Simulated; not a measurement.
## Tl2S: which input changes reach the field gradients?

Cell: a structure deposited in the COD, atoms as given.

```
CELL_PARAMETERS angstrom
6.07500 3.50740 6.06333
-6.07500 3.50740 6.06333
0.00000 -7.01481 6.06333
ATOMIC_POSITIONS crystal
Tl 0.04760 0.99920 0.71890
Tl 0.71890 0.04760 0.99920
Tl 0.99920 0.71890 0.04760
Tl 0.37160 0.34110 0.99660
Tl 0.99660 0.37160 0.34110
Tl 0.34110 0.99660 0.37160
Tl 0.70730 0.66620 0.32890
Tl 0.32890 0.70730 0.66620
Tl 0.66620 0.32890 0.70730
Tl 0.34530 0.96990 0.99860
Tl 0.99860 0.34530 0.96990
Tl 0.96990 0.99860 0.34530
Tl 0.62450 0.29350 0.33580
Tl 0.33580 0.62450 0.29350
Tl 0.29350 0.33580 0.62450
Tl 0.95620 0.62620 0.67260
Tl 0.67260 0.95620 0.62620
Tl 0.62620 0.67260 0.95620
S 0.03650 0.03650 0.03650
S 0.30783 0.30783 0.30783
S 0.64057 0.64057 0.64057
S 0.02940 0.68740 0.36390
S 0.36390 0.02940 0.68740
S 0.68740 0.36390 0.02940
S 0.97920 0.30420 0.65660
S 0.65660 0.97920 0.30420
S 0.30420 0.65660 0.97920
```

Atom numbers follow the list; atoms alike are taken as one site, whose name carries the number of the first.

Reference run. Level of theory: DFT, PBE, plane waves and PAW, scalar-relativistic, 420 eV cutoff, Γ-centred 3×3×3 k-points, Fermi–Dirac smearing 0.02 eV.

It gives V_zz (10²¹ V/m²) Tl1 -14.61 (η 0.54), S22 -2.01 (η 0.25), among others. Each of these runs changes the input as listed (caps on SCF iterations aside):

A. basis.ecutrho_ratio: not typed → 12
B. scf.initial_density.chi_scale: not typed → 0.3; hamiltonian.xc: pbe → rpbe

(1) How does each run end, and how far do the gradients move?

## Answers

(1) 

```json
{"run": "A", "Tl1 V_zz (η)": "-14.61 (0.54)", "S22 V_zz (η)": "-2.01 (0.25)", "largest change of a gradient tensor, all atoms": "0.00", "note": "converged"}
{"run": "B", "Tl1 V_zz (η)": "-14.83 (0.54)", "S22 V_zz (η)": "-1.99 (0.27)", "largest change of a gradient tensor, all atoms": "0.28", "note": "converged; another functional"}
```

Run B moves them most, on Tl10 (V_zz from 12.24 to 12.43); against its own size the tensor moves most on Tl4 among sites above 0.3 (by 0.25, V_zz from 9.89 to 10.04).

In run B the shift comes from hamiltonian.xc: the other keys steer the path to self-consistency or leave the density as it is.

On the reference run: The values hang on the deposited positions: relaxing the atoms moves V_zz on S21 from -1.08 to -0.88. Spin–orbit coupling is left out, which by the program's warning shifts gradients at and beside heavy atoms such as Tl by some per cent, and by up to a factor of two.

Run times: 4 timed runs behind this (inputs of 27 atoms) took 2 to 4.5 min of wall time each, on one thread of Intel Xeon Platinum 8259CL (Skylake/Cascade Lake). Launch command: `dft run input.yaml --threads 1 --pin off --max-ram 3072MiB --backend cpu --events-out ev --progress --plain --runs-dir out`. The hosts were shared with other jobs. The program was a development build.
